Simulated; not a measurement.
## Mg₆Zn₂O₇: nudged elastic band, vacancy jump

Method: DFT PBE, scalar-relativistic, plane waves, PAW. Cutoff 420 eV, Γ-centred 4×4×4 k-points, Gaussian smearing of 0.05 eV. No spin polarisation.

5 inner image(s), climbing immediate, force tolerance 0.05 eV/Å, at most 5 iterations, fixed cell. The cell carries a charge of +2 e on a uniform background, with no finite-size correction, so the barrier is rough in so small a cell.

It took 7.1 min on 4 threads of Arm Neoverse V1, on a shared host, peak memory 2 GiB.

Command:
```bash
dft run input.yaml --threads 4 --pin off --max-ram 9216MiB --backend cpu --events-out ev --progress --plain --runs-dir out
```

Input:
```yaml
crystal:
  lattice:
    - [-4.2755114024, 4.2755114024, 0.0]
    - [0.0, 4.2755114024, -4.2755114024]
    - [-4.2755114024, 0.0, -4.2755114024]
  atoms:
    - { symbol: Mg, position: [0.4840926643, 0.0159073357, 0.4840926643] }
    - { symbol: Mg, position: [1.0159073357, 0.4840926643, 0.0159073357] }
    - { symbol: Mg, position: [0.4840926643, 0.4840926643, 0.0159073357] }
    - { symbol: Mg, position: [0.0159073357, 0.0159073357, 0.4840926643] }
    - { symbol: Mg, position: [0.4840926643, 0.0159073357, 0.0159073357] }
    - { symbol: Mg, position: [0.0159073357, 0.4840926643, 0.4840926643] }
    - { symbol: Zn, position: [0.0, 0.0, 0.0] }
    - { symbol: Zn, position: [0.5, 0.5, 0.5] }
    - { symbol: O, position: [0.25, 0.75, 0.25] }
    - { symbol: O, position: [0.75, 0.25, 0.75] }
    - { symbol: O, position: [0.25, 0.25, 0.25] }
    - { symbol: O, position: [0.25, 0.75, 0.75] }
    - { symbol: O, position: [0.75, 0.25, 0.25] }
    - { symbol: O, position: [0.25, 0.25, 0.75] }
    - { symbol: O, position: [0.75, 0.75, 0.25] }
total_charge: 2
basis:
  ecutwfc: 420
kpoints:
  mp_grid: { grid: [4, 4, 4] }
hamiltonian:
  xc: pbe
scf:
  occupations: { method: gaussian, width: 0.05 }
output:
  forces: true
neb:
  images: 5
  f_tol: 0.05
  max_iterations: 5
  order_check: false
  final_atoms:
    - { symbol: Mg, position: [0.5, 0.0, 0.5] }
    - { symbol: Mg, position: [1.0, 0.5, 0.0] }
    - { symbol: Mg, position: [0.5149409129, 0.4850590871, -0.0149409129] }
    - { symbol: Mg, position: [-0.0149409129, 0.0149409129, 0.5149409129] }
    - { symbol: Mg, position: [0.5149409129, 0.0149409129, -0.0149409129] }
    - { symbol: Mg, position: [-0.0149409129, 0.4850590871, 0.5149409129] }
    - { symbol: Zn, position: [-0.0110111922, 0.0110111922, -0.0110111922] }
    - { symbol: Zn, position: [0.5110111922, 0.4889888078, 0.5110111922] }
    - { symbol: O, position: [-0.25, 0.75, 0.75] }
    - { symbol: O, position: [0.75, 0.25, 0.75] }
    - { symbol: O, position: [0.25, 0.25, 0.25] }
    - { symbol: O, position: [0.25, 0.75, 0.75] }
    - { symbol: O, position: [0.75, 0.25, 0.25] }
    - { symbol: O, position: [0.25, 0.25, 0.75] }
    - { symbol: O, position: [0.75, 0.75, 0.25] }
  climbing: immediate
```

Output (its end):
```
...
this run wrote the band of iteration 5 to <dir> as well, whether or not its events were kept: a new run's `neb.initial_path` can list its `images[].positions_ang`
a run's events are kept only if it was started with --events-out <file>, and are in that file
```

The calculation stopped without meeting its thresholds.

Last band, not converged:

```
image s (Å)  ΔE (eV)
    0  0.000    0.000
    1  0.530    0.229
    2  1.060    0.724
    3  1.589    1.101
    4  2.167    0.495
    5  2.744   -0.477
    6  3.322   -0.906
```

Highest image over the start 1.101 eV, over the end 2.007 eV. The order of the saddle wasn't checked, and a path that keeps a symmetry can read too high.

By iteration:

```
iteration largest band force component (eV/Å) highest image (eV)
        1                                5.540               3.545
        2                                2.970               1.961
        3                                0.740               1.166
        4                                0.214               1.108
        5                                0.093               1.101
```

Images of the last band (Å, true forces in eV/Å):

```xyz
15
Lattice="-4.276 4.276 0.000 0.000 4.276 -4.276 -4.276 0.000 -4.276" Properties=species:S:1:pos:R:3:forces:R:3 pbc="T T T" image=0 dE_eV=0.0000
Mg   -4.139    2.138   -2.138    0.011    0.000    0.000
Mg   -4.412    6.413   -2.138   -0.011    0.000    0.000
Mg   -2.138    4.139   -2.138    0.000   -0.011    0.000
Mg   -2.138    0.136   -2.138    0.000    0.011    0.000
Mg   -2.138    2.138   -0.136    0.000    0.000   -0.011
Mg   -2.138    2.138   -4.139    0.000    0.000    0.011
Zn    0.000    0.000    0.000    0.000    0.000    0.000
Zn   -4.276    4.276   -4.276    0.000    0.000    0.000
O    -2.138    4.276   -4.276    0.000    0.000    0.000
O    -6.413    4.276   -4.276    0.000    0.000    0.000
O    -2.138    2.138   -2.138    0.000    0.000    0.000
O    -4.276    4.276   -6.413    0.000    0.000    0.000
O    -4.276    4.276   -2.138    0.000    0.000    0.000
O    -4.276    2.138   -4.276    0.000    0.000    0.000
O    -4.276    6.413   -4.276    0.000    0.000    0.000
15
Lattice="-4.276 4.276 0.000 0.000 4.276 -4.276 -4.276 0.000 -4.276" Properties=species:S:1:pos:R:3:forces:R:3 pbc="T T T" image=1 dE_eV=0.2285
Mg   -4.163    2.163   -2.113    0.137   -0.092   -0.092
Mg   -4.388    6.438   -2.113   -0.137   -0.092   -0.092
Mg   -2.138    4.128   -2.111    0.000   -0.088   -0.082
Mg   -2.138    0.127   -2.236    0.000   -0.033    0.113
Mg   -2.138    2.164   -0.148    0.000   -0.082   -0.088
Mg   -2.138    2.040   -4.149    0.000    0.113   -0.033
Zn   -0.068   -0.021   -0.021    0.072   -0.004   -0.004
Zn   -4.207    4.255   -4.296   -0.072   -0.004   -0.004
O    -2.138    3.965   -4.586    0.000    0.447    0.447
O    -6.413    4.275   -4.276    0.000   -0.056   -0.056
O    -2.138    2.126   -2.150    0.000   -0.007   -0.007
O    -4.387    4.336   -6.448    0.104   -0.076    0.025
O    -4.164    4.336   -2.172   -0.104   -0.076    0.025
O    -4.387    2.103   -4.215    0.104    0.025   -0.076
O    -4.164    6.379   -4.215   -0.104    0.025   -0.076
15
Lattice="-4.276 4.276 0.000 0.000 4.276 -4.276 -4.276 0.000 -4.276" Properties=species:S:1:pos:R:3:forces:R:3 pbc="T T T" image=2 dE_eV=0.7242
Mg   -4.220    2.188   -2.087    0.257   -0.106   -0.106
Mg   -4.331    6.464   -2.087   -0.257   -0.106   -0.106
Mg   -2.138    4.134   -2.050    0.000   -0.141   -0.030
Mg   -2.138    0.154   -2.324    0.000   -0.080    0.074
Mg   -2.138    2.226   -0.141    0.000   -0.030   -0.141
Mg   -2.138    1.952   -4.122    0.000    0.074   -0.080
Zn   -0.128   -0.049   -0.049   -0.112   -0.010   -0.010
Zn   -4.147    4.227   -4.324    0.112   -0.010   -0.010
O    -2.138    3.624   -4.927    0.000    0.672    0.672
O    -6.413    4.261   -4.290    0.000   -0.082   -0.082
O    -2.138    2.132   -2.144    0.000   -0.018   -0.018
O    -4.441    4.365   -6.482    0.066   -0.070   -0.012
O    -4.110    4.365   -2.206   -0.066   -0.070   -0.012
O    -4.441    2.069   -4.186    0.066   -0.012   -0.070
O    -4.110    6.345   -4.186   -0.066   -0.012   -0.070
15
Lattice="-4.276 4.276 0.000 0.000 4.276 -4.276 -4.276 0.000 -4.276" Properties=species:S:1:pos:R:3:forces:R:3 pbc="T T T" image=3 dE_eV=1.1010
Mg   -4.301    2.209   -2.067    0.034   -0.004   -0.004
Mg   -4.250    6.484   -2.067   -0.034   -0.004   -0.004
Mg   -2.138    4.142   -2.029    0.000   -0.033    0.064
Mg   -2.138    0.188   -2.353    0.000    0.014    0.023
Mg   -2.138    2.247   -0.133    0.000    0.064   -0.033
Mg   -2.138    1.922   -4.088    0.000    0.023    0.014
Zn   -0.097   -0.065   -0.065   -0.042    0.010    0.010
Zn   -4.179    4.210   -4.341    0.042    0.010    0.010
O    -2.138    3.256   -5.296    0.000   -0.021   -0.021
O    -6.413    4.253   -4.298    0.000   -0.025   -0.025
O    -2.138    2.140   -2.135    0.000    0.013    0.013
O    -4.459    4.371   -6.502    0.021   -0.003   -0.020
O    -4.092    4.371   -2.226   -0.021   -0.003   -0.020
O    -4.459    2.049   -4.180    0.021   -0.020   -0.003
O    -4.092    6.325   -4.180   -0.021   -0.020   -0.003
15
Lattice="-4.276 4.276 0.000 0.000 4.276 -4.276 -4.276 0.000 -4.276" Properties=species:S:1:pos:R:3:forces:R:3 pbc="T T T" image=4 dE_eV=0.4948
Mg   -4.364    2.204   -2.071   -0.170    0.058    0.058
Mg   -4.187    6.480   -2.071    0.170    0.058    0.058
Mg   -2.138    4.164   -2.016    0.000    0.089    0.150
Mg   -2.138    0.172   -2.318    0.000    0.029    0.189
Mg   -2.138    2.260   -0.112    0.000    0.150    0.089
Mg   -2.138    1.957   -4.103    0.000    0.189    0.029
Zn   -0.009   -0.055   -0.055    0.252    0.147    0.147
Zn   -4.267    4.221   -4.330   -0.252    0.147    0.147
O    -2.138    2.855   -5.696    0.000   -1.172   -1.172
O    -6.413    4.260   -4.292    0.000    0.072    0.072
O    -2.138    2.137   -2.138    0.000    0.095    0.095
O    -4.447    4.356   -6.501    0.060    0.016    0.053
O    -4.104    4.356   -2.225   -0.060    0.016    0.053
O    -4.447    2.050   -4.195    0.060    0.053    0.016
O    -4.104    6.326   -4.195   -0.060    0.053    0.016
15
Lattice="-4.276 4.276 0.000 0.000 4.276 -4.276 -4.276 0.000 -4.276" Properties=species:S:1:pos:R:3:forces:R:3 pbc="T T T" image=5 dE_eV=-0.4766
Mg   -4.346    2.175   -2.101    0.080   -0.008   -0.008
Mg   -4.205    6.450   -2.101   -0.080   -0.008   -0.008
Mg   -2.138    4.227   -2.002    0.000    0.156    0.083
Mg   -2.138    0.094   -2.273    0.000   -0.113    0.178
Mg   -2.138    2.273   -0.048    0.000    0.083    0.156
Mg   -2.138    2.003   -4.181    0.000    0.178   -0.113
Zn    0.063   -0.031   -0.031    0.153    0.159    0.159
Zn   -4.339    4.244   -4.307   -0.153    0.159    0.159
O    -2.138    2.475   -6.076    0.000   -0.847   -0.847
O    -6.413    4.274   -4.277    0.000    0.069    0.069
O    -2.138    2.131   -2.144    0.000    0.068    0.068
O    -4.394    4.322   -6.475    0.146   -0.038    0.090
O    -4.157    4.322   -2.200   -0.146   -0.038    0.090
O    -4.394    2.076   -4.229    0.146    0.090   -0.038
O    -4.157    6.351   -4.229   -0.146    0.090   -0.038
15
Lattice="-4.276 4.276 0.000 0.000 4.276 -4.276 -4.276 0.000 -4.276" Properties=species:S:1:pos:R:3:forces:R:3 pbc="T T T" image=6 dE_eV=-0.9061
Mg   -4.276    2.138   -2.138    0.000    0.000    0.000
Mg   -4.276    6.413   -2.138    0.000    0.000    0.000
Mg   -2.138    4.276   -2.010    0.000    0.000    0.000
Mg   -2.138    0.000   -2.266    0.000    0.000    0.000
Mg   -2.138    2.266    0.000    0.000    0.000    0.000
Mg   -2.138    2.010   -4.276    0.000    0.000    0.000
Zn    0.094    0.000    0.000    0.000    0.000    0.000
Zn   -4.370    4.276   -4.276    0.000    0.000    0.000
O    -2.138    2.138   -6.413    0.000    0.000    0.000
O    -6.413    4.276   -4.276    0.000    0.000    0.000
O    -2.138    2.138   -2.138    0.000    0.000    0.000
O    -4.276    4.276   -6.413    0.000    0.000    0.000
O    -4.276    4.276   -2.138    0.000    0.000    0.000
O    -4.276    2.138   -4.276    0.000    0.000    0.000
O    -4.276    6.413   -4.276    0.000    0.000    0.000
```